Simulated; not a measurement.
## LiPd: the change of energy less free atoms and pressure with volume per atom

Results calculated with an electronic-structure code, not measured. Periodic Kohn-Sham DFT of a crystal at fixed atoms; pressure and stress are positive in compression; the energy is the free energy less that of spherical unpolarised free atoms; site moments are those in the method's own spheres, positive along +z.

Cell of the first row (space group P-6m2, No. 187):
```
CELL_PARAMETERS angstrom
2.72960 0.00000 0.00000
-1.36480 2.36390 0.00000
0.00000 0.00000 4.09290
ATOMIC_POSITIONS crystal
Li 0.66667 0.33333 0.00000
Pd 0.00000 0.00000 0.50000
```

Settings of every row: method all-electron LAPW; functional PBE; relativity scalar; k mesh 14x14x8; filling fermi-dirac; smearing width 0.05 eV; basis error target 0.25 meV/atom; nucleus gaussian.

Atom start moment: 0 on all atoms.

```csv
row,volume per atom (Å³),energy less free atoms (eV/atom),pressure (GPa)
1,13.205,-3.2361,6.509
2,13.48,?,?
3,13.755,-3.2509,2.316
4,14.03,-3.2534,0.556
5,14.305,-3.253,-1.013
```

Question: what energy less free atoms and pressure should row 2 give?

Worked fit of energy less free atoms. Take u = (V_r/V)^(2/3) − 1 with V_r = 13.893 Å³ an atom, which is twice the finite (Eulerian) strain; such expansions in the strain, on which the Birch-Murnaghan equation of state is built, carry the rest volume and the bulk modulus. The shown rows have u = 0.03444, 0.00668, -0.00652, -0.01929. Least squares give energy less free atoms = −3.25253 + 0.187 × u + 8.424 × u² eV/atom; a straight line predicts inner rows, each left out in turn, worse (root mean square 0.0037 against 1.7e-05 eV/atom). All shown rows lie on it to the printed digit. Its lowest point lies at u = -0.0111, or V = 14.13 Å³ an atom, and the curvature there gives the bulk modulus at fixed shape and fractions, B = (4/9)(1 + u)² E″(u)/V = 83 GPa. Letting shape and atoms relax would as a rule lower it, by much in layered, chain or molecular crystals. The withheld row has u = 0.02032, so the fit gives −3.25253 + 0.187 × (0.02032) + 8.424 × (0.02032)² = -3.2453 eV/atom.

The calculation gave -3.2453 eV/atom. The fit meets it to the printed digit.

Worked fit of pressure. Take u = (V_r/V)^(2/3) − 1 with V_r = 13.893 Å³ an atom, which is twice the finite (Eulerian) strain; such expansions in the strain, on which the Birch-Murnaghan equation of state is built, carry the rest volume and the bulk modulus. The shown rows have u = 0.03444, 0.00668, -0.00652, -0.01929. Least squares give pressure = 1.4066 + 133.557 × u + 423.63 × u² GPa; a straight line predicts inner rows, each left out in turn, worse (root mean square 0.19 against 0.0045 GPa). The rows lie off it by 0.000, -0.002, 0.002, -0.001. The pressure vanishes at u = -0.0109, or V = 14.12 Å³ an atom, and there the bulk modulus at fixed shape and fractions is B = −V dP/dV = (2/3)(1 + u) dP/du = 82 GPa. Letting shape and atoms relax would as a rule lower it, by much in layered, chain or molecular crystals. The withheld row has u = 0.02032, so the fit gives 1.4066 + 133.557 × (0.02032) + 423.63 × (0.02032)² = 4.295 GPa.

The calculation gave 4.292 GPa. The fit lies 0.003 GPa (0.04 % of the column's range) above it; its largest miss of a shown row is 0.002 GPa.

Timing: 5 timed runs behind this (inputs of 2 atoms) needed 64 to 89 s of wall time each (median 66 s), on one thread of Arm Neoverse N1. Launch command: `dft run input.yaml --threads 1 --pin off --max-ram 2048MiB --backend cpu --events-out ev --progress --plain --runs-dir out`. The hosts were shared with other jobs. The program was a development build.
